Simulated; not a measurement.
# FeSb (P6_3/mmc): reference runs

Reference runs on FeSb: the cell as given and a disturbed copy.

Program: an electronic-structure code. These are calculated values, not measurements. Logs are shortened: lines on timing, memory, paths and dates and some standing lists are left out, and cuts for length are marked.

### Step 1. Starting point

It takes space group P6_3/mmc (No. 194, hexagonal). Conventional cell: a = 4.060 Å, b = 4.060 Å, c = 5.130 Å, α = 90.00°, β = 90.00°, γ = 120.00°. Around Sb (site symmetry -6m2) lie 6 Fe at 2.67 Å. Around Fe (site symmetry -3m) lie 2 Fe at 2.56 Å and 6 Sb at 2.67 Å.

### Step 2. Single point, PBE, collinear spin, ferromagnetic start

File input.yaml:

```yaml
crystal:
  lattice:
    - [4.06, 0.0, 0.0]
    - [-2.03, 3.5160631394, 0.0]
    - [0.0, 0.0, 5.13]
  atoms:
    - { symbol: Sb, position: [0.6666666667, 0.3333333333, 0.75] }
    - { symbol: Sb, position: [0.3333333333, 0.6666666667, 0.25] }
    - { symbol: Fe, position: [0.0, 0.0, 0.5], spin: 3.0 }
    - { symbol: Fe, position: [0.0, 0.0, 0.0], spin: 3.0 }
hamiltonian:
  xc: pbe
  pseudopotentials: { kind: paw }
magnetization:
  spin_polarized: true
kpoints:
  mp_grid: { grid: [8, 8, 5] }
scf:
  occupations: { method: fermi_dirac, width: 0.05 }
output:
  forces: true
  stress: true
  eigenvalues: true
```

Potentials or basis: built-in PAW.

On the command line:

```
> dft run input.yaml --threads 2 --pin off --max-ram 5120MiB --backend cpu --events-out ev --progress --plain --runs-dir out
```

The log of the run:

```text
Warning: RAYON_NUM_THREADS=2 ignored (pool sized by the plan → 2); use --threads N
Engine: dft, aarch64-unknown-linux-gnu
Pseudopotentials: kind: paw
Pseudopotential: Sb, paw, valence charge 15, recommended cutoff 420 eV (normal), Sb.paw
Pseudopotential: Fe, paw, valence charge 16, recommended cutoff 420 eV (normal), Fe.paw
Functional definition: PBE
  parameter kappa = 0.804
  parameter beta = 0.06672455060314922
  exchange = pbe_x(kappa = kappa, mu = beta*pi^2/3)
  correlation = pbe_c(beta = beta)
Crystal: 4 atoms, lattice volume = 73.232 Å³
Basis set: ecut = 420 eV, 1421 PW (Γ), exchange–correlation on 60×60×72 points (8 copies of the dense FFT grid, shifted against one another)
Bands: 41, of which v1, the nominal top of the filled ones, is band 31 counted from 1 (30 counted from 0)
Symmetry: 24 space group operations
Space group: P63/mmc (ITA 194), of the structure as read, at distance tolerance 4.2e-5 Å
Magnetic group: BNS 194.263 (UNI 1493), of the structure as read, at distance tolerance 4.2e-5 Å
k-points: 30 of 320
Non-local potential: Sb, projectors of the file, l = 0: 2, l = 1: 2, l = 2: 2, l = 3: 2
Non-local potential: Fe, projectors of the file, l = 0: 3, l = 1: 2, l = 2: 3, l = 3: 1
PAW form: soft (Blöchl's): semilocal exchange-correlation on the pseudo side does not see the compensation charge
PAW one-centre angular grid: Sb, 590 points (default); XC on 64 Gauss nodes
PAW one-centre angular grid: Fe, 590 points (default); XC on 64 Gauss nodes
Initial density: superposition of atomic densities (chi_scale 0.1, normalization cell)
Starting moments: Σ|m| = 6 μB on 2 of 4 sites
Initial wavefunctions: pseudopotential atomic-orbital guess
Functional: x = pbe(κ = 0.804, μ = 0.2195149727645171), c = pbe(β = 0.06672455060314922)
iter 1 solved again at ethr=1.93e-3 eV; its pass at ethr=3.10e-3 eV (dr2=1.20e0 eV) is discarded
SCF iter   1: F=—  HF=-21927.973508 eV  |F-HF|=—  |Δ(HF+E_count)|=         —  Δρ=4.88e-2 (↑4.88e-2 ↓4.56e-2)  dr2=1.21e0  dr2_m=1.29e0  M=3.950 μB ∫|m|=4.530 μB  β_m=0.30  ethr=1.93e-3  ⟨swp⟩=1.1  Hψ=12733  notcnv=0
Mixer restart at iter 1: flushing history
preconditioner: auto → Kerker (q_TF=auto, 2.654 Å⁻¹)  [metal: Δε(μ)=0.015 eV  Ē_g=18.390 eV  σ=0.050 eV  W_gap=0.08  n_scr=22 (ndim 8)  ℏωp=29.4 eV  f_vac=0.000  D(μ)=5.10/eV (n_scr^D=52)]
spin=Collinear: Kerker preconditioning applied to the charge; magnetization (m = ρ↑ − ρ↓) channel mixes plain (no charge-response kernel on spin).
SCF iter   2: F=—  HF=-21928.585120 eV  |F-HF|=—  |Δ(HF+E_count)|=   6.12e-1  Δρ=4.27e-2 (↑3.42e-2 ↓4.27e-2)  dr2=1.20e0  dr2_m=8.59e-1  M=3.772 μB ∫|m|=4.374 μB  β_m=0.65  ethr=1.93e-3  ⟨swp⟩=2.0  Hψ=2916  notcnv=0
SCF iter   3: F=—  HF=-21930.022700 eV  |F-HF|=—  |Δ(HF+E_count)|=    1.44e0  Δρ=3.14e-2 (↑3.14e-2 ↓1.43e-2)  dr2=3.51e-1  dr2_m=2.64e-1  M=3.025 μB ∫|m|=3.674 μB  β_m=0.71  ethr=1.93e-3  ⟨swp⟩=3.1  Hψ=5426  notcnv=0  defer=50
SCF iter   4: F=—  HF=-21929.550442 eV  |F-HF|=—  |Δ(HF+E_count)|=   4.72e-1  Δρ=5.62e-3 (↑3.42e-3 ↓5.62e-3)  dr2=3.31e-2  dr2_m=7.44e-3  M=2.611 μB ∫|m|=3.262 μB  β_m=0.75  ethr=5.67e-4  ⟨swp⟩=2.8  Hψ=5102  notcnv=0  defer=171
SCF iter   5: F=—  HF=-21929.694425 eV  |F-HF|=—  |Δ(HF+E_count)|=         —  Δρ=1.05e-2 (↑6.21e-3 ↓1.05e-2)  dr2=1.81e-1  dr2_m=4.39e-3  M=2.672 μB ∫|m|=3.278 μB  β_m=0.75  ethr=5.34e-5  ⟨swp⟩=2.0  Hψ=4120  notcnv=0  defer=171
Mixer restart at iter 5: flushing history
SCF iter   6: F=—  HF=-21929.810525 eV  |F-HF|=—  |Δ(HF+E_count)|=   1.16e-1  Δρ=1.14e-2 (↑1.14e-2 ↓4.77e-3)  dr2=2.66e-2  dr2_m=3.68e-2  M=2.857 μB ∫|m|=3.462 μB  β_m=0.68  ethr=5.34e-5  ⟨swp⟩=3.0  Hψ=5279  notcnv=0  defer=171
SCF iter   7: F=—  HF=-21929.781393 eV  |F-HF|=—  |Δ(HF+E_count)|=   2.91e-2  Δρ=6.80e-3 (↑1.22e-3 ↓6.80e-3)  dr2=4.13e-2  dr2_m=8.84e-3  M=2.862 μB ∫|m|=3.467 μB  β_m=0.23  ethr=4.29e-5  ⟨swp⟩=2.0  Hψ=5063  notcnv=0  defer=171
SCF iter   8: F=—  HF=-21929.782902 eV  |F-HF|=—  |Δ(HF+E_count)|=   1.51e-3  Δρ=3.94e-3 (↑3.94e-3 ↓2.67e-3)  dr2=3.00e-3  dr2_m=6.58e-3  M=2.910 μB ∫|m|=3.523 μB  β_m=0.60  ethr=4.29e-5  ⟨swp⟩=2.0  Hψ=3419  notcnv=0  defer=171
SCF iter   9: F=—  HF=-21929.781268 eV  |F-HF|=—  |Δ(HF+E_count)|=   1.63e-3  Δρ=1.94e-3 (↑1.94e-3 ↓1.73e-3)  dr2=1.06e-3  dr2_m=2.06e-3  M=2.931 μB ∫|m|=3.547 μB  β_m=0.68  ethr=4.85e-6  ⟨swp⟩=2.0  Hψ=3350  notcnv=0  defer=170
SCF iter  10: F=—  HF=-21929.780862 eV  |F-HF|=—  |Δ(HF+E_count)|=   4.06e-4  Δρ=4.88e-4 (↑4.88e-4 ↓4.56e-4)  dr2=5.59e-5  dr2_m=1.37e-4  M=2.960 μB ∫|m|=3.580 μB  β_m=0.84  ethr=1.72e-6  ⟨swp⟩=2.0  Hψ=3854  notcnv=0  defer=170
SCF iter  11: F=—  HF=-21929.780833 eV  |F-HF|=—  |Δ(HF+E_count)|=   2.92e-5  Δρ=3.69e-5 (↑3.69e-5 ↓2.69e-5)  dr2=7.77e-7  dr2_m=3.86e-7  M=2.967 μB ∫|m|=3.589 μB  β_m=0.92  ethr=9.02e-8  ⟨swp⟩=2.2  Hψ=4258  notcnv=0  defer=170
SCF iter  12: F=—  HF=-21929.780831 eV  |F-HF|=—  |Δ(HF+E_count)|=   1.66e-6  Δρ=2.22e-5 (↑1.95e-5 ↓2.22e-5)  dr2=6.98e-8  dr2_m=2.68e-7  M=2.968 μB ∫|m|=3.590 μB  β_m=0.93  ethr=1.25e-9  ⟨swp⟩=2.0  Hψ=4290  notcnv=0  defer=170
SCF iter  13: F=—  HF=-21929.780831 eV  |F-HF|=—  |Δ(HF+E_count)|=   3.03e-8  Δρ=5.97e-6 (↑5.72e-6 ↓5.97e-6)  dr2=7.35e-8  dr2_m=2.79e-9  M=2.968 μB ∫|m|=3.590 μB  β_m=0.97  ethr=1.13e-10  ⟨swp⟩=2.0  Hψ=3718  notcnv=0  defer=170
SCF iter  14: F=-21929.780831 eV  HF=-21929.780831 eV  |F-HF|=5.02e-9  |Δ(HF+E_count)|=   7.51e-9  Δρ=1.87e-6 (↑1.01e-6 ↓1.87e-6)  dr2=5.82e-9  dr2_m=1.82e-10  M=2.968 μB ∫|m|=3.590 μB  ethr=1.13e-10  ⟨swp⟩=7.7  Hψ=9999  notcnv=0
SCF 1 converged in 14 iterations: F = -21929.780831 eV  dr2 = 5.82e-9
SCF converged after 14 iterations
Magnetization: 2.9679 μB (32.4840 up, 29.5160 down)
Absolute magnetization: 3.5915 μB (∫|ρ↑−ρ↓|, with the PAW one-centre terms)
Spin contamination: 0.1171 ħ² per cell (⟨S²⟩ above its minimum at these occupations)
Per-site moments (μB) at R_I (Å): [(-0.06732447423399117, 1.1021811334739477), (-0.06732447423399122, 1.102181133473948), (1.605075627887219, 1.0580625), (1.605075627887218, 1.0580625)]
Free energy (F): -21929.780831 eV
Harris-Foulkes:  -21929.780831 eV  (|F-HF|=5.02e-9)
Internal energy: -21929.741134 eV  (E = F + TS)
E sigma→0 (E₀):  -21929.760983 eV
Entropy (-TS):   -0.039697 eV (-9.924 meV/atom)
Fermi energy:    14.269589 eV
--- Per-component energies (eV) ---
  E_band       = -762.769576
  E_kinetic    = 1120.194232
  E_local      = -7976.690094  (includes V_loc(G=0)·N_el)
  E_nonlocal   = 1168.226342
  E_hartree    = 3510.574687
  E_xc         = -512.632477
  E_vxc        = -496.402604  (∫ρ·V_xc dr)
  E_paw        = -11890.435950  (= ΣΔE_a)
  E_vpaw       = -1599.241912  (= ΣTr[D̂ρ^β])
  E_aug_tail   = 0.001692  (compensation charges beyond the density's cutoff)
  E_ewald      = -7348.979566
  E_smearing   = -0.039697  (= −TS)
  E_closure    = -0.000000  (closes the sum)
  Σ components = -21929.780831   (vs F -21929.780831, Δ=0.00e0)
--- Forces (eV/Å), atoms counted from 1 ---
  atom   1  Sb     0.00000000    -0.00000000     0.00000000
  atom   2  Sb     0.00000000    -0.00000000     0.00000000
  atom   3  Fe     0.00000000    -0.00000000     0.00000000
  atom   4  Fe     0.00000000    -0.00000000    -0.00000000
  max |Σ_I F_I| component: 2.78e-17 eV/Å
--- Stress (GPa, compression-positive) ---
       -3.119552      -0.000000       0.000000
       -0.000000      -3.119552      -0.000000
        0.000000      -0.000000      -5.529394
  P = ⅓ Tr σ = -3.9228 GPa (-39.228 kbar)
--- Band table (eV; the first three rows and the last of 60) ---
  k-point 0 ↑: bands = ["-73.2619", "-73.2415", "-39.6100", "-39.4241", "-39.2512", "-39.2512", "-39.2317", "-39.2317", "-14.7216", "-14.7216", "-14.7061", "-14.6907", "-14.6693", "-14.6693", "-14.6448", "-14.6448", "-14.6431", "-14.6431", "1.9847", "6.3149", "8.6874", "10.4698", "10.4698", "11.2938", "11.7840", "11.7840", "12.6443", "12.6443", "13.2285", "13.2285", "14.9051", "14.9051", "15.0353", "17.0986", "17.0986", "17.3060", "18.1454", "19.7091", "20.7107", "20.7107", "22.5457"]
  k-point 1 ↑: bands = ["-73.2600", "-73.2434", "-39.5924", "-39.4420", "-39.2493", "-39.2493", "-39.2336", "-39.2336", "-14.7181", "-14.7181", "-14.7045", "-14.6919", "-14.6776", "-14.6776", "-14.6419", "-14.6419", "-14.6414", "-14.6414", "2.2085", "5.3136", "9.8755", "10.6164", "10.6164", "11.4641", "11.8897", "11.8897", "12.3397", "12.3397", "12.9584", "12.9584", "14.7017", "15.4125", "15.4125", "17.0616", "17.0616", "17.1097", "17.8208", "20.0471", "20.3757", "20.3757", "21.6051"]
  k-point 2 ↑: bands = ["-73.2549", "-73.2486", "-39.5462", "-39.4887", "-39.2445", "-39.2445", "-39.2384", "-39.2384", "-14.7080", "-14.7080", "-14.7004", "-14.6956", "-14.6932", "-14.6932", "-14.6394", "-14.6394", "-14.6385", "-14.6385", "2.8711", "3.9406", "11.0368", "11.0368", "11.4851", "11.6664", "11.6664", "11.8178", "12.1779", "12.1779", "12.5659", "12.5659", "14.3813", "15.3918", "16.2618", "16.2618", "16.8521", "16.8521", "19.0501", "20.0793", "20.0793", "20.1768", "20.4833"]
  k-point 29 ↓: bands = ["-71.4474", "-71.4407", "-37.6390", "-37.5762", "-37.5510", "-37.5506", "-37.5444", "-37.5441", "-14.7295", "-14.7282", "-14.7255", "-14.7032", "-14.6973", "-14.6964", "-14.6630", "-14.6600", "-14.6582", "-14.6553", "4.8270", "4.9849", "8.9213", "9.2834", "9.8322", "10.7463", "12.8077", "12.8237", "13.3685", "13.8966", "14.0542", "14.0663", "14.6133", "14.7134", "14.9807", "15.0748", "18.3131", "18.9637", "21.1087", "21.3460", "22.3549", "22.8650", "23.0954"]
```

Run time: 9.4 s. Hardware: 2 threads of Arm Neoverse V1, shared host; peak memory 0.46 GiB.

Results:

| Property | Result |
| --- | --- |
| Free energy | -21929.7808 eV |
| Pressure | -3.9 GPa |
| Band gap on the k mesh | none (metal or under the smearing width) |
| Net moment | 2.97 μB per cell |
| Absolute moment | 3.59 μB per cell |
| Site moments | Sb -0.07; Fe +1.61 μB |

Caveat: only a ferromagnetic start was run, and an antiferromagnetic order may lie lower in energy.

### Step 3. Single point, PBE, collinear spin, ferromagnetic start (atoms moved at random, drawn with an rms of 0.05 Å)

File input.yaml:

```yaml
crystal:
  lattice:
    - [4.06, 0.0, 0.0]
    - [-2.03, 3.5160631394, 0.0]
    - [0.0, 0.0, 5.13]
  atoms:
    - { symbol: Sb, position: [0.665308, 0.324055, 0.748127] }
    - { symbol: Sb, position: [0.351254, 0.679293, 0.247798] }
    - { symbol: Fe, position: [0.00019, 0.00581, 0.494229], spin: 3.0 }
    - { symbol: Fe, position: [-0.009444, -0.004503, -0.004714], spin: 3.0 }
hamiltonian:
  xc: pbe
  pseudopotentials: { kind: paw }
magnetization:
  spin_polarized: true
kpoints:
  mp_grid: { grid: [8, 8, 5] }
scf:
  occupations: { method: fermi_dirac, width: 0.05 }
output:
  forces: true
  stress: true
  eigenvalues: true
```

Potentials or basis: built-in PAW.

On the command line:

```
> dft run input.yaml --threads 2 --pin off --max-ram 5120MiB --backend cpu --events-out ev --progress --plain --runs-dir out
```

The log of the run:

```text
Warning: RAYON_NUM_THREADS=2 ignored (pool sized by the plan → 2); use --threads N
Engine: dft, aarch64-unknown-linux-gnu
Pseudopotentials: kind: paw
Pseudopotential: Sb, paw, valence charge 15, recommended cutoff 420 eV (normal), Sb.paw
Pseudopotential: Fe, paw, valence charge 16, recommended cutoff 420 eV (normal), Fe.paw
Functional definition: PBE
  parameter kappa = 0.804
  parameter beta = 0.06672455060314922
  exchange = pbe_x(kappa = kappa, mu = beta*pi^2/3)
  correlation = pbe_c(beta = beta)
Crystal: 4 atoms, lattice volume = 73.232 Å³
Basis set: ecut = 420 eV, 1421 PW (Γ), exchange–correlation on 60×60×72 points (8 copies of the dense FFT grid, shifted against one another)
Bands: 41, of which v1, the nominal top of the filled ones, is band 31 counted from 1 (30 counted from 0)
Symmetry: 1 space group operations
Space group: P1 (ITA 1), of the structure as read, at distance tolerance 4.2e-5 Å
[... 56 lines left out ...]
  E_ewald      = -7346.324135
  E_smearing   = -0.039691  (= −TS)
  E_closure    = 0.000000  (closes the sum)
  Σ components = -21929.746473   (vs F -21929.746473, Δ=0.00e0)
--- Forces (eV/Å), atoms counted from 1 ---
  atom   1  Sb    -0.21279431     0.25980785    -0.04294017
  atom   2  Sb    -0.49739286    -0.33376003    -0.01908513
  atom   3  Fe     0.28708458    -0.07127346     0.07361322
  atom   4  Fe     0.42311110     0.14522523    -0.01158572
  max |Σ_I F_I| component: 8.50e-6 eV/Å
--- Stress (GPa, compression-positive) ---
       -1.741852       0.554851      -0.022765
        0.554851      -3.974473      -0.036554
       -0.022763      -0.036553      -5.290120
  P = ⅓ Tr σ = -3.6688 GPa (-36.688 kbar)
--- Band table (eV; the first three rows and the last of 324) ---
  k-point 0 ↑: bands = ["-73.2599", "-73.2375", "-39.6081", "-39.4224", "-39.2527", "-39.2462", "-39.2299", "-39.2251", "-14.7308", "-14.7157", "-14.7079", "-14.6923", "-14.6716", "-14.6698", "-14.6470", "-14.6456", "-14.6442", "-14.6431", "1.9807", "6.3102", "8.6834", "10.4535", "10.4916", "11.2927", "11.7726", "11.7917", "12.6429", "12.6432", "13.2087", "13.2410", "14.7348", "15.0174", "15.1186", "16.9929", "17.1093", "17.3925", "18.1590", "19.6923", "20.5202", "20.9392", "22.4796"]
  k-point 1 ↑: bands = ["-73.2581", "-73.2393", "-39.5906", "-39.4402", "-39.2512", "-39.2445", "-39.2315", "-39.2267", "-14.7264", "-14.7131", "-14.7062", "-14.6937", "-14.6789", "-14.6788", "-14.6440", "-14.6432", "-14.6421", "-14.6414", "2.2045", "5.3097", "9.8642", "10.6031", "10.6398", "11.4611", "11.8794", "11.8943", "12.3276", "12.3531", "12.9328", "12.9816", "14.7029", "15.2832", "15.5582", "16.9561", "17.0954", "17.1722", "17.8372", "20.0217", "20.2155", "20.5703", "21.5521"]
  k-point 2 ↑: bands = ["-73.2542", "-73.2432", "-39.5446", "-39.4867", "-39.2480", "-39.2405", "-39.2348", "-39.2305", "-14.7142", "-14.7056", "-14.7017", "-14.6987", "-14.6952", "-14.6922", "-14.6412", "-14.6406", "-14.6395", "-14.6388", "2.8673", "3.9369", "10.9914", "11.0610", "11.4932", "11.6224", "11.6937", "11.8269", "12.1797", "12.1850", "12.5557", "12.5785", "14.3841", "15.3860", "16.2101", "16.3320", "16.8272", "16.8795", "19.0474", "19.9742", "20.0780", "20.2480", "20.5044"]
  k-point 161 ↓: bands = ["-71.4518", "-71.4447", "-37.6448", "-37.5828", "-37.5700", "-37.5626", "-37.5395", "-37.5324", "-14.7335", "-14.7314", "-14.7217", "-14.7068", "-14.7020", "-14.6996", "-14.6664", "-14.6637", "-14.6548", "-14.6524", "4.5774", "4.8806", "8.3746", "8.9445", "11.7373", "11.8635", "12.2150", "12.7947", "13.5278", "13.9675", "14.0290", "14.0992", "14.2186", "14.5118", "15.4776", "16.2505", "16.6061", "17.3587", "19.4619", "19.8776", "22.8394", "23.1986", "24.3881"]
```

Run time: 91 s. Hardware: 2 threads of Arm Neoverse V1, shared host; peak memory 0.87 GiB.

What came out:

```yaml
Free_energy: -21929.7465 eV
Pressure: -3.7 GPa
Largest_force: 0.599 eV/Å
Band_gap_on_the_k_mesh: none (metal or under the smearing width)
Net_moment: 2.96 μB per cell
Absolute_moment: 3.58 μB per cell
Site_moments: Sb -0.06; Fe +1.60, +1.59 μB
```

Forces in eV/Å, atoms in the order of the input:
```
Sb  -0.213  0.260 -0.043
Sb  -0.497 -0.334 -0.019
Fe   0.287 -0.071  0.074
Fe   0.423  0.145 -0.012
```

Levels at points of the mesh, in eV from the Fermi level:
Spin up:
| k point | band 31 | band 32 | band 33 | band 34 | band 35 | band 36 |
| --- | --- | --- | --- | --- | --- | --- |
| (0.00, 0.00, 0.00) | 0.47 | 0.75 | 0.85 | 2.73 | 2.84 | 3.13 |
| (0.00, -0.50, 0.00) | -1.10 | -1.04 | -1.03 | -0.06 | 1.82 | 3.89 |
| (-0.50, 0.00, 0.00) | -1.13 | -1.06 | -1.01 | -0.06 | 1.97 | 3.88 |
| (-0.50, -0.50, 0.00) | -1.12 | -1.05 | -1.02 | -0.06 | 1.91 | 3.81 |
Spin down:
```csv
k point,band 28,band 29,band 30,band 31,band 32,band 33
"(0.00, 0.00, 0.00)",-0.37,0.47,0.79,0.90,0.96,1.96
"(0.00, -0.50, 0.00)",-0.65,-0.36,0.02,0.14,0.83,0.91
"(-0.50, 0.00, 0.00)",-0.74,-0.38,0.00,0.05,0.81,0.93
"(-0.50, -0.50, 0.00)",-0.71,-0.36,0.00,0.10,0.82,0.92
```

Caveat: only a ferromagnetic start was run, and an antiferromagnetic order may lie lower in energy. The run has no spin-orbit coupling, so splittings on Sb are missing.
